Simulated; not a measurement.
MnAu2: the effect of starting spin order

MnAu2:

```
Au Mn
1.0
    -1.68150    1.68150    4.29600
     1.68150   -1.68150    4.29600
     1.68150    1.68150   -4.29600
Au Mn
2 1
Direct
  0.65000 0.65000 0.00000
  0.35000 0.35000 0.00000
  0.00000 0.00000 0.00000
```

Alike in all runs:

```yaml
Program: an electronic-structure code
Task: single point
Functional: PBE
Potentials_or_basis: built-in PAW
Cutoff: "420 eV (not typed: the program's choice for these potentials)"
k_mesh: 11 × 11 × 11
Occupations: fermi-dirac, width 0.05 eV
```

Task: One run gave: energy over the lowest run 619.8 meV/atom; pressure -2.0 GPa; largest force 1.80 eV/Å; final net moment 0.00 μB; final largest site moment 0.00 μB. Which starting spin order did it use?
A. random
B. fm
C. spin off

Result: C.

```tsv
starting spin order	spin	starting moments	energy over the lowest run (meV/atom)	pressure (GPa)	largest force (eV/Å)	final net moment (μB)	final largest site moment (μB)
spin off	no spin polarisation	-	619.8	-2.0	1.80	0.00	0.00
fm	collinear spin, ferromagnetic start	[0.0, 0.0, 4.0] μB	0.0	9.1	2.11	4.01	3.81
random	collinear spin, random start	[0.0, 0.0, -4.48] μB	0.0	9.1	2.11	-4.01	3.81
```

Caveats: forces of over 1 eV/Å show positions far from the minimum, so gaps and moduli don't describe the material at rest.

Cost: 3 timed runs behind this (PBE single point; inputs of 3 atoms) needed 2.9 to 10 s of wall time each, on 2 threads of Intel Xeon Platinum 8488C (Sapphire Rapids). Launch command: `dft run input.yaml --threads 2 --pin off --max-ram 5632MiB --backend cpu --events-out ev --progress --plain --runs-dir out`. The hosts were shared with other jobs. The program was a development build.
